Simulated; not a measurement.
Computed with an electronic-structure code, DFT PBEsol, scalar-relativistic, plane waves, PAW.

Cutoff 420 eV; k points 9×9×9 on the computed 3-atom cell (Γ-centred); Gaussian smearing, width 0.02 eV; no spin polarisation.

Structure with the computed forces (eV/Å) in the last three columns:

```xyz
3
Lattice="1.5960 0.9214 5.0558 -1.5960 0.9214 5.0558 0.0000 -1.8428 5.0558" Properties=species:S:1:pos:R:3:forces:R:3 pbc="T T T" pressure_GPa=-13.90
Mg    0.0000    0.0000    0.0000    0.0000    0.0000    0.0000
F     0.0000    0.0000    3.8552    0.0000    0.0000    2.3080
F     0.0000    0.0000   11.3122    0.0000    0.0000   -2.3080
```

Stress tensor (GPa, compression positive):

```
-10.84   0.00   0.00
  0.00 -10.84   0.00
  0.00   0.00 -20.02
```

 The cell holds layers, and where no dispersion correction was added their binding is poorly described.

This form isn't the usual stable structure of the compound.

Cost: the PBEsol single point behind this (3 atoms in its input) took 6.4 s (wall time) on one thread (processor not recorded). The program was a development build.
